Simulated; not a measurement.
# Does relaxation matter for the field gradients of KIO3 with a K vacancy?

Start: a supercell of KIO3 (space group R3m) built from a structure deposited in the COD, with all atoms left at the host's positions.

```cif
data_K3I4O12
_symmetry_space_group_name_H-M 'R3m:H'
_symmetry_Int_Tables_number 160
_cell_length_a 12.6792
_cell_length_b 12.6792
_cell_length_c 7.9242
_cell_angle_alpha 90.000
_cell_angle_beta 90.000
_cell_angle_gamma 120.000
loop_
_atom_site_label
_atom_site_type_symbol
_atom_site_symmetry_multiplicity
_atom_site_Wyckoff_symbol
_atom_site_fract_x
_atom_site_fract_y
_atom_site_fract_z
K K 9 b 0.1667 0.8333 0.3426
I4 I 3 a 0.0000 0.0000 0.5000
I5 I 9 b 0.8333 0.1667 0.1667
O8 O 9 b 0.1457 0.0728 0.3985
O9 O 18 c 0.6457 0.5728 0.3985
O10 O 9 b 0.8123 0.9062 0.7319
```

One atom of each set is listed; the run and its k-mesh use a cell of 19 atoms with edges of 7.78, 7.78, 7.78 Å.

Computed with an electronic-structure code: DFT, PBE, plane waves and PAW, scalar-relativistic, 420 eV cutoff, Γ-centred 3×3×3 k-points, Fermi–Dirac smearing 0.01 eV, cell charge -1.

The largest force at the start is 2.6 eV/Å. Relaxing the ions at fixed cell moves them by 0.149 Å at most (atom 13, O) and 0.086 Å rms.

```csv
site,moved (Å),first shell before,first shell after,V_zz before (10²¹ V/m²),η before
K,0.078,12 O at 3.01–3.47 Å,12 O at 2.90–3.59 Å,0.35,0.86
I4,0.087,3 O at 1.79 Å,3 O at 1.85 Å,-51.4,0.00
I5,0.042,3 O at 1.79 Å,3 O at 1.83–1.84 Å,-52.0,0.01
O8,0.067,1 I at 1.79 Å,1 I at 1.85 Å,12.47,0.14
O9,0.071,1 I at 1.79 Å,1 I at 1.84 Å,12.56,0.01
O10,0.149,1 I at 1.79 Å,1 I at 1.83 Å,12.81,0.12
```

Task: What are V_zz and η after the relaxation?

Result: 

```json
{"site": "K", "V_zz after": "0.22", "η after": "0.13", "change of V_zz": "–"}
{"site": "I4", "V_zz after": "-48.5", "η after": "0.00", "change of V_zz": "+2.88"}
{"site": "I5", "V_zz after": "-48.1", "η after": "0.00", "change of V_zz": "+3.89"}
{"site": "O8", "V_zz after": "14.05", "η after": "0.10", "change of V_zz": "+1.58"}
{"site": "O9", "V_zz after": "13.97", "η after": "0.06", "change of V_zz": "+1.41"}
{"site": "O10", "V_zz after": "14.39", "η after": "0.07", "change of V_zz": "+1.58"}
```

The largest change of V_zz along a kept axis is on I5, from -52.0 to -48.1. In per cent, |V_zz| changes by -7 to -6 on I, +11 to +13 on O (all sites that start above 0.5). On K the largest principal value lies along another axis in the second run, so the two V_zz can't be compared directly. The host's own positions weren't relaxed first, so part of the change far from the defect can be the host's relaxation.

The defect repeats with the cell of 19 atoms, so it feels its images: sites between two images don't show the values beside a lone defect, and zeros or small values of η there can come from the images' arrangement. I, K and O carry a gradient in the pure host already, so the values there aren't the defect's effect alone. A uniform background compensates the cell's charge. Without spin–orbit coupling the gradients at and beside I can be off by some per cent, at some sites by more.
Before: The neighbours have not yet relaxed around the defect (largest force 2.6 eV/Å), so a real crystal will differ.

Of two timed runs behind this (inputs of 19 atoms), the shorter took 51 s of wall time and the longer 2.4 min, on one thread of Arm Neoverse V1. Launch command: `dft run input.yaml --threads 1 --pin off --max-ram 2560MiB --backend cpu --events-out ev --progress --plain --runs-dir out`. The machines were shared with other jobs. The program was a development build.
